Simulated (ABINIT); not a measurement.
ZrO2:

```
Zr O
1.0
     3.59610    0.00000    0.00000
     0.00000    3.59610    0.00000
     0.00000    0.00000    5.17700
Zr O
2 4
Direct
  0.50000 0.50000 0.50000
  0.00000 0.00000 0.00000
  0.50000 0.00000 0.79700
  0.50000 0.00000 0.29700
  0.00000 0.50000 0.70300
  0.00000 0.50000 0.20300
```

Base run:

* Program: ABINIT 10.8.3 (patched build)
* Functional: WC
* Potentials or basis: JTH PAW PBE v2.0
* Cutoff: 626 eV
* k mesh: 7 × 7 × 5
* Occupations: fermi-dirac, width 0.05 eV
* Spin: no spin polarisation

Its results: band gap on the k mesh 3.96 eV, indirect (least direct gap 4.07 eV); pressure -2.2 GPa; largest force 0.051 eV/Å.

**Question.** After a change of settings the same cell gave: band gap on the k mesh 3.90 eV, indirect (least direct gap 4.01 eV); pressure -8.0 GPa; largest force 0.083 eV/Å. Which change was it?
A. functional from WC to PBEsol; k mesh from 7 × 7 × 5 to 4 × 4 × 3
B. functional from WC to PBEsol; k mesh from 7 × 7 × 5 to 3 × 3 × 2
C. functional from WC to LDA-PZ; potentials or basis from JTH PAW PBE v2.0 to JTH PAW LDA v2.0

**Answer.** C.

Caveats: the PAW data sets were made with another functional, which shifts forces and pressure a little (some runs).

Runs at the PBE level aren't shown here.

Wall time of the runs with 6 atoms in the input: PBEsol single point (2 runs), 27 to 40 s each; WC band structure, 3.5 min; LDA-PZ band structure, 4.1 min. They ran on one thread of Arm Neoverse V2. Launch command: `abinit run.abi > log 2>&1`. The times give a sense of scale, and aren't a controlled comparison. The hosts were shared with other jobs.
